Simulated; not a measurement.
Crystal: InRh.

```
In Rh
1.0
     3.19600    0.00000    0.00000
     0.00000    3.19600    0.00000
     0.00000    0.00000    3.19600
In Rh
1 1
Direct
  0.50000 0.50000 0.50000
  0.00000 0.00000 0.00000
```

Base run:

| Property | Result |
| --- | --- |
| Program | unnamed code |
| Functional | PBEsol |
| Potentials or basis | built-in PAW |
| Cutoff | 420 eV (not typed: the program's choice for these potentials) |
| k mesh | 6 × 6 × 6 |
| Occupations | fermi-dirac, width 0.05 eV |
| Spin | spin-orbit coupling, no magnetisation |

Its results: band gap on the k mesh none (metal or under the smearing width); pressure -1.2 GPa.

The run is repeated on the same cell with these changes: functional from PBEsol to LDA. What comes out?

Band gap on the k mesh none (metal or under the smearing width); pressure -5.9 GPa.

LDA binds more tightly than PBEsol, so the same cell stands under less pressure.

Caveats: the PAW data sets come from PBE, with cores solved anew for the run's functional, which leaves a small shift of forces and pressure.

Wall times with 2 atoms in the input: LDA band structure with spin-orbit coupling, 14 s; PBEsol band structure with spin-orbit coupling, 20 s. They ran on 2 threads of Intel Xeon at 2.5 GHz (Skylake/Cascade Lake). Each time covers all that its run computed. The hosts were shared, so the times are rough. The program was a development build.
